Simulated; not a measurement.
# NaLuS2: elastic constants, part 3 of 3

Aim: the elastic tensor from the stress of slightly strained cells, and the moduli that follow. Runs: cell and atoms relaxed (PAW); reference run (PAW and LAPW).

DFT PBEsol. Earlier steps stand in the parts before.

## (5) Reference run, LAPW

The input, input.yaml:

```yaml
crystal:
  lattice:
    - [1.92442188269, 1.11106549201, 6.58466098233]
    - [-1.92442188269, 1.11106549201, 6.58466098233]
    - [0.0, -2.22213098401, 6.58466098233]
  atoms:
    - { symbol: Na, position: [0.5, 0.5, 0.5] }
    - { symbol: Lu, position: [0.0, 0.0, 0.0] }
    - { symbol: S, position: [0.258686414199, 0.258686414199, 0.258686414199] }
    - { symbol: S, position: [0.741313585801, 0.741313585801, 0.741313585801] }
kpoints:
  mp_grid: { grid: [6, 6, 6] }
scf:
  occupations: { method: fixed }
hamiltonian:
  xc: pbesol
  pseudopotentials: { kind: all_electron, lapw: { basis_error: 0.001 } }
elastic:
  mode: relaxed_ion
  stencil: two_point
  amplitude: 0.005
```

Run with:

```console
$ dft run input.yaml --threads 2 --pin off --max-ram 5120MiB --backend cpu --events-out ev --progress --plain --runs-dir out
```

Output:

```text
LAPW: plane waves up to 8.067 Å⁻¹, error target 1.0e-3 eV per atom; small_component_spin mean_spin; Na in spheres of 1.493 Å, 9 of its electrons in bands, Dirac shells []; S in spheres of 1.094 Å, 14 of its electrons in bands, Dirac shells []; Lu in spheres of 1.493 Å, 35 of its electrons in bands, Dirac shells [] (how accurate: hamiltonian.pseudopotentials.lapw.basis_error, Limitations)
Engine: dft
Pseudopotentials: kind: all_electron
Pseudopotential: Na, LAPW, valence charge 9, lapw/all_electron/scalar/gaussian/Na, Koelling and Harmon's equation, gaussian nucleus
Pseudopotential: Lu, LAPW, valence charge 35, lapw/all_electron/scalar/gaussian/Lu, Koelling and Harmon's equation, gaussian nucleus
Pseudopotential: S, LAPW, valence charge 14, lapw/all_electron/scalar/gaussian/S, Koelling and Harmon's equation, gaussian nucleus
Functional definition: PBEsol
  exchange = pbesol_x
  correlation = pbesol_c
davidson cushion auto → on  (no smearing: the cushion is to keep the highest requested band from converging to the state above it; pin scf.eigensolver.cushion to override)
Crystal: 4 atoms, lattice volume = 84.474 Å³
Basis set: ecut = 247.9559624967382 eV, 725 PW (Γ), FFT grids on a1−a3, a2−a3, a3, exchange–correlation at level 2
Bands: 44, of which v1, the nominal top of the filled ones, is band 36 counted from 1 (35 counted from 0)
Symmetry: 12 space group operations
Space group: R-3m (ITA 166), of the structure as read, at distance tolerance 4.4e-5 Å
k-points: 32 of 216
Non-local potential: Na, projectors of the file, none
Non-local potential: Lu, projectors of the file, none
Non-local potential: S, projectors of the file, none
Initial density: superposition of atomic densities (chi_scale 0.1, normalization cell, long waves kept (reshape's long-wave potential 0.07 eV rms))
Initial wavefunctions: plane waves of lowest kinetic energy (no species holds an atomic orbital)
Functional: x = pbesol(κ = 0.804, μ = 0.12345679012345678), c = pbesol(β = 0.046)
iter 1 solved again at ethr=3.24e-3 eV; its pass at ethr=1.00e-1 eV (dr2=2.33e0 eV) is discarded
SCF iter   1: F=—  HF=-422230.940357 eV  |F-HF|=—  |Δ(HF+E_count)|=         —  Δρ=3.81e-2  dr2=2.33e0  ethr=3.24e-3  ⟨swp⟩=2.0  Hψ=9100  notcnv=0
preconditioner: auto → Resta (q_TF=auto, 2.657 Å⁻¹)  ε∞=4.0  [insulator: Δε(μ)=2.865 eV  Ē_g=15.133 eV  n_scr=28 (ndim 8)  ℏωp=26.2 eV  f_vac=0.047  ε∞_Penn≈4.0]
SCF iter   2: F=—  HF=-422230.230130 eV  |F-HF|=—  |Δ(HF+E_count)|=   7.10e-1  Δρ=1.65e-2  dr2=4.38e-1  ethr=3.24e-3  ⟨swp⟩=3.0  Hψ=4291  notcnv=0
SCF iter   3: F=—  HF=-422230.195223 eV  |F-HF|=—  |Δ(HF+E_count)|=   3.49e-2  Δρ=9.51e-3  dr2=1.38e-1  ethr=6.08e-4  ⟨swp⟩=2.5  Hψ=4244  notcnv=0
SCF iter   4: F=—  HF=-422230.111978 eV  |F-HF|=—  |Δ(HF+E_count)|=   8.32e-2  Δρ=5.08e-3  dr2=3.53e-2  ethr=1.92e-4  ⟨swp⟩=2.0  Hψ=4225  notcnv=0
iter 5 solved again at ethr=2.62e-6 eV; its pass at ethr=4.90e-5 eV (dr2=1.89e-3 eV) is discarded
SCF iter   5: F=—  HF=-422230.110126 eV  |F-HF|=—  |Δ(HF+E_count)|=         —  Δρ=1.34e-3  dr2=1.89e-3  ethr=2.62e-6  ⟨swp⟩=2.0  Hψ=7422  notcnv=0
the basis was enlarged: its passes take 745.7 KiB over the memory plan, 2 of 2 planned eigensolver slots
SCF iter   6: F=—  HF=-422230.111226 eV  |F-HF|=—  |Δ(HF+E_count)|=   1.10e-3  Δρ=3.54e-4  dr2=1.37e-4  ethr=2.62e-6  ⟨swp⟩=3.0  Hψ=4525  notcnv=0
SCF iter   7: F=—  HF=-422230.111326 eV  |F-HF|=—  |Δ(HF+E_count)|=   9.95e-5  Δρ=1.04e-4  dr2=1.38e-5  ethr=1.91e-7  ⟨swp⟩=3.0  Hψ=4589  notcnv=0
SCF iter   8: F=—  HF=-422230.111331 eV  |F-HF|=—  |Δ(HF+E_count)|=   5.10e-6  Δρ=3.06e-5  dr2=1.73e-6  ethr=1.92e-8  ⟨swp⟩=3.0  Hψ=4584  notcnv=0
SCF iter   9: F=—  HF=-422230.111331 eV  |F-HF|=—  |Δ(HF+E_count)|=   1.95e-7  Δρ=9.37e-6  dr2=1.07e-7  ethr=2.41e-9  ⟨swp⟩=3.0  Hψ=4605  notcnv=0
SCF iter  10: F=—  HF=-422230.111331 eV  |F-HF|=—  |Δ(HF+E_count)|=   5.69e-8  Δρ=2.54e-6  dr2=7.27e-9  ethr=1.48e-10  ⟨swp⟩=3.0  Hψ=4617  notcnv=0
SCF iter  11: F=—  HF=-422230.111331 eV  |F-HF|=—  |Δ(HF+E_count)|=  5.24e-10  Δρ=8.90e-7  dr2=1.15e-9  ethr=1.01e-11  ⟨swp⟩=3.0  Hψ=4687  notcnv=0
SCF iter  12: F=—  HF=-422230.111331 eV  |F-HF|=—  |Δ(HF+E_count)|=   1.80e-9  Δρ=2.86e-7  dr2=1.10e-10  ethr=5.98e-12 (applied; sched 1.59e-12)  ⟨swp⟩=3.0  Hψ=4365  notcnv=0
SCF iter  13: F=—  HF=-422230.111331 eV  |F-HF|=—  |Δ(HF+E_count)|=  4.66e-10  Δρ=1.24e-7  dr2=1.20e-11  ethr=5.72e-12 (applied; sched 1.00e-12)  ⟨swp⟩=2.0  Hψ=4224  notcnv=0
SCF iter  14: F=—  HF=-422230.111331 eV  |F-HF|=—  |Δ(HF+E_count)|=  5.82e-11  Δρ=7.61e-8  dr2=5.65e-12  ethr=5.72e-12 (applied; sched 1.00e-12)  ⟨swp⟩=2.0  Hψ=4224  notcnv=0
SCF iter  15: F=—  HF=-422230.111331 eV  |F-HF|=—  |Δ(HF+E_count)|=  5.82e-11  Δρ=3.05e-8  dr2=1.10e-12  ethr=5.72e-12 (applied; sched 1.00e-12)  ⟨swp⟩=2.0  Hψ=4224  notcnv=0
SCF iter  16: F=—  HF=-422230.111331 eV  |F-HF|=—  |Δ(HF+E_count)|=  4.07e-10  Δρ=6.60e-9  dr2=5.09e-14  ethr=5.72e-12 (applied; sched 1.00e-12)  ⟨swp⟩=2.0  Hψ=4224  notcnv=0
SCF iter  17: F=-422230.111331 eV  HF=-422230.111331 eV  |F-HF|=1.75e-10  |Δ(HF+E_count)|=  4.07e-10  Δρ=2.14e-9  dr2=5.95e-15  ethr=5.72e-12 (applied; sched 1.00e-12)  ⟨swp⟩=2.0  Hψ=4224  notcnv=0
SCF 1 converged in 17 iterations: F = -422230.111331 eV  dr2 = 5.95e-15
relax step   1: F+E_penalty+E_count = -422230.11133072 eV  Δ(F+E_penalty+E_count) = +0.000e0 eV  max|allowed force component| = 6.315e-4 eV/Å  Δτ_max = 0.0000 Å  (17 SCF iters, accepted)
Initial density: handed on by an earlier stage of this run
Initial wavefunctions: plane waves of lowest kinetic energy (no species holds an atomic orbital; no wavefunctions were taken with the density)
iter 1 solved again at ethr=1.17e-8 eV; its pass at ethr=1.00e-1 eV (dr2=8.43e-6 eV) is discarded
SCF iter   1: F=—  HF=-422230.111331 eV  |F-HF|=—  |Δ(HF+E_count)|=         —  Δρ=8.55e-6  dr2=3.73e-7  ethr=1.17e-8  ⟨swp⟩=6.2  Hψ=12835  notcnv=0
preconditioner: auto → Resta (q_TF=auto, 2.657 Å⁻¹)  ε∞=3.8  [insulator: Δε(μ)=2.081 eV  Ē_g=15.577 eV  n_scr=28 (ndim 8)  ℏωp=26.2 eV  f_vac=0.128  ε∞_Penn≈3.8]
SCF iter   2: F=—  HF=-422230.111331 eV  |F-HF|=—  |Δ(HF+E_count)|=   1.31e-7  Δρ=2.69e-6  dr2=3.86e-8  ethr=5.17e-10  ⟨swp⟩=3.0  Hψ=4447  notcnv=0
iter 3 solved again at ethr=2.85e-12 eV; its pass at ethr=5.36e-11 eV (dr2=2.05e-9 eV) is discarded
SCF iter   3: F=—  HF=-422230.111331 eV  |F-HF|=—  |Δ(HF+E_count)|=   8.27e-9  Δρ=9.26e-7  dr2=2.05e-9  ethr=4.20e-12 (applied; sched 2.85e-12)  ⟨swp⟩=2.0  Hψ=7527  notcnv=0
SCF iter   4: F=—  HF=-422230.111331 eV  |F-HF|=—  |Δ(HF+E_count)|=   1.16e-9  Δρ=3.09e-7  dr2=1.34e-10  ethr=5.94e-12 (applied; sched 2.85e-12)  ⟨swp⟩=3.0  Hψ=4336  notcnv=0
SCF iter   5: F=—  HF=-422230.111331 eV  |F-HF|=—  |Δ(HF+E_count)|=   2.21e-9  Δρ=2.00e-7  dr2=5.49e-11  ethr=5.72e-12 (applied; sched 1.00e-12)  ⟨swp⟩=2.0  Hψ=4224  notcnv=0
SCF iter   6: F=—  HF=-422230.111331 eV  |F-HF|=—  |Δ(HF+E_count)|=  9.31e-10  Δρ=7.86e-8  dr2=7.93e-12  ethr=5.72e-12 (applied; sched 1.00e-12)  ⟨swp⟩=2.0  Hψ=4224  notcnv=0
SCF iter   7: F=—  HF=-422230.111331 eV  |F-HF|=—  |Δ(HF+E_count)|=  4.66e-10  Δρ=2.15e-8  dr2=7.17e-13  ethr=5.72e-12 (applied; sched 1.00e-12)  ⟨swp⟩=2.0  Hψ=4224  notcnv=0
SCF iter   8: F=-422230.111331 eV  HF=-422230.111331 eV  |F-HF|=2.91e-10  |Δ(HF+E_count)|=  2.33e-10  Δρ=8.68e-9  dr2=9.68e-14  ethr=5.72e-12 (applied; sched 1.00e-12)  ⟨swp⟩=2.0  Hψ=4224  notcnv=0
SCF 2 converged in 8 iterations: F = -422230.111331 eV  dr2 = 9.68e-14
relax step   2: F+E_penalty+E_count = -422230.11133072 eV  Δ(F+E_penalty+E_count) = +2.212e-9 eV  max|allowed force component| = 6.336e-4 eV/Å  Δτ_max = 0.0001 Å  (8 SCF iters, rejected (line search))
Initial wavefunctions: those handed on with the density
iter 1 solved again at ethr=6.72e-11 eV; its pass at ethr=1.00e-1 eV (dr2=4.84e-8 eV) is discarded
SCF iter   1: F=—  HF=-422230.111331 eV  |F-HF|=—  |Δ(HF+E_count)|=         —  Δρ=4.27e-6  dr2=9.31e-8  ethr=6.72e-11  ⟨swp⟩=4.9  Hψ=7539  notcnv=0
SCF iter   2: F=—  HF=-422230.111331 eV  |F-HF|=—  |Δ(HF+E_count)|=   1.04e-7  Δρ=1.36e-6  dr2=9.73e-9  ethr=6.72e-11  ⟨swp⟩=3.0  Hψ=4470  notcnv=0
iter 3 solved again at ethr=1.00e-12 eV; its pass at ethr=1.35e-11 eV (dr2=4.96e-10 eV) is discarded
SCF iter   3: F=—  HF=-422230.111331 eV  |F-HF|=—  |Δ(HF+E_count)|=   2.68e-9  Δρ=4.53e-7  dr2=4.96e-10  ethr=4.20e-12 (applied; sched 1.00e-12)  ⟨swp⟩=2.0  Hψ=7490  notcnv=0
SCF iter   4: F=—  HF=-422230.111331 eV  |F-HF|=—  |Δ(HF+E_count)|=  1.75e-10  Δρ=1.56e-7  dr2=3.50e-11  ethr=5.72e-12 (applied; sched 1.00e-12)  ⟨swp⟩=2.0  Hψ=4224  notcnv=0
SCF iter   5: F=—  HF=-422230.111331 eV  |F-HF|=—  |Δ(HF+E_count)|=  2.91e-10  Δρ=6.71e-8  dr2=7.80e-12  ethr=5.72e-12 (applied; sched 1.00e-12)  ⟨swp⟩=2.0  Hψ=4224  notcnv=0
SCF iter   6: F=—  HF=-422230.111331 eV  |F-HF|=—  |Δ(HF+E_count)|=  4.66e-10  Δρ=4.29e-8  dr2=2.58e-12  ethr=5.72e-12 (applied; sched 1.00e-12)  ⟨swp⟩=2.0  Hψ=4224  notcnv=0
SCF iter   7: F=—  HF=-422230.111331 eV  |F-HF|=—  |Δ(HF+E_count)|=  4.66e-10  Δρ=1.30e-8  dr2=2.97e-13  ethr=5.72e-12 (applied; sched 1.00e-12)  ⟨swp⟩=2.0  Hψ=4224  notcnv=0
SCF iter   8: F=-422230.111331 eV  HF=-422230.111331 eV  |F-HF|=1.16e-10  |Δ(HF+E_count)|=  1.16e-10  Δρ=2.22e-9  dr2=6.46e-15  ethr=5.72e-12 (applied; sched 1.00e-12)  ⟨swp⟩=2.0  Hψ=4224  notcnv=0
SCF 3 converged in 8 iterations: F = -422230.111331 eV  dr2 = 6.46e-15
relax step   3: F+E_penalty+E_count = -422230.11133076 eV  Δ(F+E_penalty+E_count) = -4.139e-8 eV  max|allowed force component| = 1.396e-7 eV/Å  Δτ_max = 0.0001 Å  (8 SCF iters, accepted)
[... 32 lines left out ...]
relax step   1: F+E_penalty+E_count = -422230.11028089 eV  Δ(F+E_penalty+E_count) = +0.000e0 eV  max|allowed force component| = 2.644e-2 eV/Å  Δτ_max = 0.0000 Å  (12 SCF iters, accepted)
[... 23 lines left out ...]
relax step   1: F+E_penalty+E_count = -422230.11097691 eV  Δ(F+E_penalty+E_count) = +0.000e0 eV  max|allowed force component| = 3.092e-2 eV/Å  Δτ_max = 0.0000 Å  (11 SCF iters, accepted)
[... 15 lines left out ...]
relax step   2: F+E_penalty+E_count = -422230.11113855 eV  Δ(F+E_penalty+E_count) = -1.616e-4 eV  max|allowed force component| = 9.572e-4 eV/Å  Δτ_max = 0.0053 Å  (10 SCF iters, accepted)
SCF iter   1: F=—  HF=-422230.111139 eV  |F-HF|=—  |Δ(HF+E_count)|=         —  Δρ=8.76e-6  dr2=2.69e-7  ethr=1.92e-9  ⟨swp⟩=4.0  Hψ=10771  notcnv=0
preconditioner: auto → Resta (q_TF=auto, 2.657 Å⁻¹)  ε∞=3.8  [insulator: Δε(μ)=2.077 eV  Ē_g=15.577 eV  n_scr=28 (ndim 8)  ℏωp=26.2 eV  f_vac=0.126  ε∞_Penn≈3.8]
SCF iter   2: F=—  HF=-422230.111139 eV  |F-HF|=—  |Δ(HF+E_count)|=   1.48e-7  Δρ=3.57e-6  dr2=3.62e-8  ethr=3.74e-10  ⟨swp⟩=3.0  Hψ=9190  notcnv=0
iter 3 solved again at ethr=2.97e-12 eV; its pass at ethr=5.03e-11 eV (dr2=2.14e-9 eV) is discarded
SCF iter   3: F=—  HF=-422230.111139 eV  |F-HF|=—  |Δ(HF+E_count)|=   9.08e-9  Δρ=1.17e-6  dr2=2.14e-9  ethr=4.20e-12 (applied; sched 2.97e-12)  ⟨swp⟩=2.0  Hψ=16068  notcnv=0
SCF iter   4: F=—  HF=-422230.111139 eV  |F-HF|=—  |Δ(HF+E_count)|=  8.73e-10  Δρ=3.46e-7  dr2=1.60e-10  ethr=5.81e-12 (applied; sched 2.97e-12)  ⟨swp⟩=2.6  Hψ=9027  notcnv=0
SCF iter   5: F=—  HF=-422230.111139 eV  |F-HF|=—  |Δ(HF+E_count)|=   1.11e-9  Δρ=1.42e-7  dr2=2.55e-11  ethr=5.72e-12 (applied; sched 1.00e-12)  ⟨swp⟩=2.0  Hψ=8976  notcnv=0
SCF iter   6: F=—  HF=-422230.111139 eV  |F-HF|=—  |Δ(HF+E_count)|=  7.57e-10  Δρ=9.11e-8  dr2=8.58e-12  ethr=5.72e-12 (applied; sched 1.00e-12)  ⟨swp⟩=2.0  Hψ=8976  notcnv=0
SCF iter   7: F=—  HF=-422230.111139 eV  |F-HF|=—  |Δ(HF+E_count)|=  7.57e-10  Δρ=2.83e-8  dr2=1.02e-12  ethr=5.72e-12 (applied; sched 1.00e-12)  ⟨swp⟩=2.0  Hψ=8976  notcnv=0
SCF iter   8: F=-422230.111139 eV  HF=-422230.111139 eV  |F-HF|=1.75e-10  |Δ(HF+E_count)|=  3.49e-10  Δρ=5.31e-9  dr2=3.87e-14  ethr=5.72e-12 (applied; sched 1.00e-12)  ⟨swp⟩=2.0  Hψ=8976  notcnv=0
SCF 29 converged in 8 iterations: F = -422230.111139 eV  dr2 = 3.87e-14
relax step   3: F+E_penalty+E_count = -422230.11113869 eV  Δ(F+E_penalty+E_count) = -1.451e-7 eV  max|allowed force component| = 4.777e-6 eV/Å  Δτ_max = 0.0001 Å  (8 SCF iters, accepted)
iter 1 solved again at ethr=1.00e-12 eV; its pass at ethr=1.00e-1 eV (dr2=4.30e-14 eV) is discarded
SCF iter   1: F=—  HF=-422230.111139 eV  |F-HF|=—  |Δ(HF+E_count)|=         —  Δρ=1.28e-8  dr2=4.91e-14  ethr=4.51e-12 (applied; sched 1.00e-12)  ⟨swp⟩=3.0  Hψ=12939  notcnv=0
SCF iter   2: F=-422230.111139 eV  HF=-422230.111139 eV  |F-HF|=0.00e0  |Δ(HF+E_count)|=   8.49e-8  Δρ=6.30e-9  dr2=2.32e-14  ethr=5.98e-12 (applied; sched 1.00e-12)  ⟨swp⟩=3.0  Hψ=9221  notcnv=0
SCF 30 converged in 2 iterations: F = -422230.111139 eV  dr2 = 2.32e-14
SCF converged after 9 iterations
Free energy (F): -422230.111331 eV
Harris-Foulkes:  -422230.111331 eV  (|F-HF|=4.66e-10)
Internal energy: -422230.111331 eV  (E = F + TS)
E sigma→0 (E₀):  -422230.111331 eV
Fermi energy:    8.222603 eV
--- Per-component energies (eV) ---
  E_band       = -4476.133172
  E_kinetic    = 465535.920395
  E_xc         = -9831.402593
  E_electrostatic = -877934.629133  (all electrons and nuclei)
  E_smearing   = -0.000000  (= −TS)
  E_closure    = 0.000000  (closes the sum)
  E_atoms      = -422207.685921  (free atoms, spherical and without spin; not in F)
  Σ components = -422230.111331   (vs F -422230.111331, Δ=0.00e0)
  Basis errors (estimates in eV, not in F): energy 3.2e-4 per atom: plane waves 2.7e-4 (1.6e-4 summed), levels above the bands 0.0e0, relativity 1.6e-8, radial functions 4.2e-5, core shells 1.4e-6; eigenvalues (radial functions only) 5.0e-6; not estimated: angular momenta, meshes, grids; target (lapw.basis_error) 1.0e-3; muffin-tin radii Na 1.493 Å, S 1.094 Å, Lu 1.493 Å
--- Forces (eV/Å), atoms counted from 1 ---
  atom   1  Na     0.00000000     0.00000000     0.00000000
  atom   2  Lu     0.00000000    -0.00000000    -0.00000000
  atom   3  S      0.00000000    -0.00000000     0.00000014
  atom   4  S     -0.00000000     0.00000000    -0.00000014
  max |Σ_I F_I| component: 1.18e-30 eV/Å
--- Stress (GPa, compression-positive) ---
        0.065015       0.000000       0.000000
        0.000000       0.065015      -0.000000
        0.000000      -0.000000       0.017897
  P = ⅓ Tr σ = 0.0493 GPa (0.493 kbar)
--- Band table (eV; the first three rows and the last of 32) ---
  k-point 0: bands = ["-195.2270", "-195.2270", "-177.2288", "-177.2263", "-177.2263", "-177.2131", "-177.2131", "-140.2735", "-140.2735", "-140.2728", "-140.2728", "-140.2728", "-140.2728", "-46.6744", "-42.0422", "-17.4462", "-17.3261", "-17.3261", "-14.1354", "-14.1278", "-14.1278", "-3.9066", "-2.7582", "4.2578", "4.5010", "4.5010", "4.5060", "4.5558", "4.5790", "4.5790", "4.6076", "6.3939", "6.3939", "7.9669", "8.2226", "8.2226", "11.8421", "11.8421", "12.0458", "12.1219", "13.5201", "14.3742", "14.3742", "17.0920"]
  k-point 1: bands = ["-195.2270", "-195.2270", "-177.2288", "-177.2263", "-177.2263", "-177.2131", "-177.2131", "-140.2735", "-140.2735", "-140.2728", "-140.2728", "-140.2728", "-140.2728", "-46.6732", "-42.0420", "-17.4366", "-17.3710", "-17.3358", "-14.1344", "-14.1339", "-14.1292", "-3.6683", "-2.7790", "4.4615", "4.4954", "4.5115", "4.5226", "4.5589", "4.5774", "4.5899", "4.7044", "5.9591", "6.4743", "6.9881", "7.8552", "7.9685", "11.5153", "12.3822", "12.4591", "13.1804", "13.7097", "14.3647", "15.0881", "16.6680"]
  k-point 2: bands = ["-195.2270", "-195.2270", "-177.2288", "-177.2263", "-177.2263", "-177.2131", "-177.2131", "-140.2735", "-140.2735", "-140.2728", "-140.2728", "-140.2728", "-140.2728", "-46.6709", "-42.0415", "-17.4600", "-17.4162", "-17.3551", "-14.1472", "-14.1321", "-14.1310", "-3.1773", "-2.7803", "4.4603", "4.5102", "4.5271", "4.5582", "4.5666", "4.5676", "4.5784", "5.0154", "5.5917", "5.7759", "6.5199", "7.3023", "7.4276", "10.9874", "13.3418", "13.4871", "13.8564", "14.5228", "14.7266", "15.4663", "15.9346"]
  k-point 31: bands = ["-195.2270", "-195.2270", "-177.2288", "-177.2263", "-177.2263", "-177.2131", "-177.2131", "-140.2735", "-140.2735", "-140.2728", "-140.2728", "-140.2728", "-140.2728", "-46.6744", "-42.0422", "-17.4461", "-17.3261", "-17.3261", "-14.1362", "-14.1278", "-14.1278", "-3.7608", "-2.9675", "4.4466", "4.4999", "4.4999", "4.5537", "4.5789", "4.5789", "4.6076", "5.1183", "6.4442", "6.4442", "6.5604", "8.1164", "8.1164", "11.8560", "11.8900", "11.8900", "13.7604", "14.4977", "14.4977", "14.5409", "14.8100"]
--- Elastic constants: 3 strain directions × 2 members + reference (group order 12) ---
  dense FFT box of the reference and of every strained cell: 20×20×36 on a1−a3, a2−a3, a3
  strains applied: 11, 33, 23; error gains: componentwise 1.00 (the most a stress slope's error grows in a printed constant), spectral 1.41 (1 for all six strains in a standard setting)
  reference relaxed by the batch: 3 steps; max|allowed force component| 6.31e-4 eV/Å at the deck's positions, 1.40e-7 at the last accepted step, 1.35e-7 by the solve of record
  largest displacement 6.7e-5 Å; the constants are those of the deck's cell at these positions:
  atoms:
    - { symbol: Na, position: [0.5, 0.5, 0.49999999999999994] }
    - { symbol: Lu, position: [1.1556688863627468e-34, 1.1556688863627468e-34, -2.3111473512829635e-34] }
    - { symbol: S, position: [0.25868303278641513, 0.25868303278641513, 0.2586830327864151] }
    - { symbol: S, position: [0.741316967213585, 0.741316967213585, 0.7413169672135849] }
  C = ∂σ_k/∂η_j (tension-positive GPa; Voigt order 11 22 33 23 13 12):
       118.007     28.647     25.810      6.822      0.000     -0.000
        28.647    118.007     25.810     -6.822      0.000     -0.000
        25.762     25.762     75.947     -0.000      0.000     -0.000
         6.825     -6.825     -0.000     28.941     -0.000      0.000
         0.000     -0.000      0.000     -0.000     28.941      6.825
        -0.000      0.000     -0.000     -0.000      6.822     44.680
  reference stress σ⁰ (GPa):     -0.065     -0.065     -0.018      0.000      0.000     -0.000
  no Pulay correction (none for the plane-wave cutoff is built on LAPW): the batch's stresses and constants are at fixed plane waves
  C* (energy form; C + prestress term) asymmetry max|C*_kj − C*_jk| = 2.775e-3 GPa — a small one proves nothing (zero by symmetry where the batch's group is 432, −43m or m−3m); a large one is finite-difference/SCF noise where every solve meets its electron count
  moduli (Voigt/Reuss/Hill, GPa): K = 52.49/50.19/51.34   G = 35.96/33.28/34.62   E = 84.80   ν = 0.225
  mechanically stable: yes (min eigenvalue of sym C = 26.40 GPa)
  where every solve meets its electron count the energy-path curvature estimates C_jj along a normal strain and C_jj − ¼(σ⁰_aa + σ⁰_bb) along a shear (ab), closely only under elastic.basis: deformed
  strain η (Voigt 11):  stress-route row diagonal C_11 = 118.01 GPa, energy-path curvature d²(F+E_count)/dδ²/Ω₀ = 118.00 GPa
         δ    σ_11 (GPa)             F (eV)   n_scf  n_hpsi   n_pw
    -5.000e-3      -0.6634     -422230.1103742       2   22955    762   relax 4 steps, max|allowed force component| 1.56e-5 eV/Å
     5.000e-3       0.5167     -422230.1107319       2   22993    762   relax 3 steps, max|allowed force component| 2.70e-6 eV/Å
  strain η (Voigt 33):  stress-route row diagonal C_33 = 75.95 GPa, energy-path curvature d²(F+E_count)/dδ²/Ω₀ = 75.95 GPa
         δ    σ_33 (GPa)             F (eV)   n_scf  n_hpsi   n_pw
    -5.000e-3      -0.4014     -422230.1107795       2   10767    762   relax 3 steps, max|allowed force component| 3.80e-7 eV/Å
     5.000e-3       0.3581     -422230.1108809       2   10846    762   relax 3 steps, max|allowed force component| 4.29e-7 eV/Å
  strain η (Voigt 23):  stress-route row diagonal C_44 = 28.94 GPa, energy-path curvature d²(F+E_count)/dδ²/Ω₀ = 28.96 GPa
         δ    σ_23 (GPa)             F (eV)   n_scf  n_hpsi   n_pw
    -5.000e-3      -0.1434     -422230.1111411       2   23005    762   relax 4 steps, max|allowed force component| 1.78e-7 eV/Å
     5.000e-3       0.1460     -422230.1111387       2   22958    762   relax 3 steps, max|allowed force component| 4.78e-6 eV/Å
```

Run time: 11 min. Hardware: 2 threads of Arm Neoverse V1, shared host; peak memory 0.76 GiB.

C in GPa (Voigt order xx, yy, zz, yz, xz, xy):

```
118.0  28.6  25.8   6.8   0.0   0.0
 28.6 118.0  25.8  -6.8   0.0   0.0
 25.8  25.8  75.9   0.0   0.0   0.0
  6.8  -6.8   0.0  28.9   0.0   0.0
  0.0   0.0   0.0   0.0  28.9   6.8
  0.0   0.0   0.0   0.0   6.8  44.7
```

## (6) All runs together

| run | C11 | C12 | C13 | C14 | C33 | C44 | K | G | E | Poisson ratio |
| --- | --- | --- | --- | --- | --- | --- | --- | --- | --- | --- |
| ions relaxed, PAW | 117.9 | 28.7 | 25.8 | 6.8 | 75.9 | 28.9 | 51.4 | 34.6 | 84.7 | 0.225 |
| ions relaxed, LAPW | 118.0 | 28.6 | 25.8 | 6.8 | 75.9 | 28.9 | 51.3 | 34.6 | 84.8 | 0.225 |

Constants and moduli in GPa; K, G and E are Hill averages.

## (7) Summary of results

This closing draws on all 3 parts.

```
                           quantity           value
                          C11 (PAW)         118 GPa
                          C12 (PAW)          29 GPa
                          C13 (PAW)          26 GPa
                          C14 (PAW)           7 GPa
                          C33 (PAW)          76 GPa
                          C44 (PAW)          29 GPa
    bulk, shear and Young's modulus  51, 35, 85 GPa
Debye temperature from sound speeds           306 K
         universal anisotropy index            0.45
```

What this shows: All eigenvalues are positive, so the crystal is mechanically stable; by PAW K = 51 and G = 35 GPa, K/G = 1.49, on the brittle side of Pugh's rough line at 1.75, which was drawn for metals. Young's modulus runs from 65 to 110 GPa with direction. Cautions: frozen-core PAW files fitted under PBE, their cores solved anew for the functional of the run.
